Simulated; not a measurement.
This script drives the DFT code, driven from Python.

`gaas.extxyz`
```text
4
Lattice="3.99359044 0.0 0.0 -1.99679522 3.45855078 0.0 0.0 0.0 6.58610919" Properties=species:S:1:pos:R:3 pbc="T T T"
Ga   -0.00000002    2.30570053    6.58600447
Ga    1.99679524    1.15285025    3.29294988
As   -0.00000002    2.30570053    2.46330956
As    1.99679524    1.15285025    5.75636415
```

`gaas.py`:
```python
"""Band gap of GaAs from semilocal and hybrid functionals."""

import dft as az
import numpy as np


def count_gap(report):
    # lowest empty less highest filled band, counting bands; zero where they overlap
    return max(report.get("gap_by_band_count_ev") or 0.0, 0.0)

crystal = az.Crystal.from_extxyz("gaas.extxyz")

model = (
    crystal.calculation()
    .basis(19 * az.Ha)
    .kpoints(6, 6, 2)
    .occupations("cold", width=2.0)
    .scf(tolerance=1e-09, max_iterations=55)
    .band_table()
)
rows = []
for value in ["pbe", "hse06", "r2scanh"]:
    data = model.functional(value).run(threads=1, pin="off").report
    width = data["fermi_energy_ev"] - min(e for e in data["eigenvalues_ev"][0] if e > data["fermi_energy_ev"] - 10)
    rows.append((value, count_gap(data), width, data.get("hybrid", {}).get("n_outer", 0), data["n_iterations"]))
lines = [",".join(["functional", "gap by band count eV", "E_F less lowest level within 10 eV (first k)", "exchange loops", "iterations"])] + [",".join(f"{v:.4f}" if isinstance(v, float) else str(v) for v in row) for row in rows]
print("\n".join(lines))
with open("hybrid.csv", "w") as handle:
    handle.write("\n".join(lines) + "\n")
```

It is started by `python gaas.py`. Estimate its wall time and peak memory on 1 thread of Arm Neoverse V2 (shared host).

It took about 2.9 min, with a peak of 2.3 GiB, for 3 runs of the engine.

```console
$ python gaas.py
functional,gap by band count eV,E_F less lowest level within 10 eV (first k),exchange loops,iterations
pbe,0.4865,6.6426,0,8
hse06,1.2805,7.2839,2,25
r2scanh,1.2820,7.1649,2,23
```

What to keep in mind:
- The input holds a mistake (the smearing width is far too large), so what it prints is no property of GaAs.
- Cold and Methfessel-Paxton smearing aren't meant for a gap as narrow as their width.
- In a crystal with a gap the Fermi level's place inside it depends on smearing and mesh.
- This cell is a computed structure, which may not be the phase found in nature.
- Levels are Kohn-Sham eigenvalues on this mesh, without spin-orbit coupling.
- Gaps are read on a coarse mesh, so the true band edges can lie between its points. Spin-orbit coupling is left out, which matters for heavy elements.
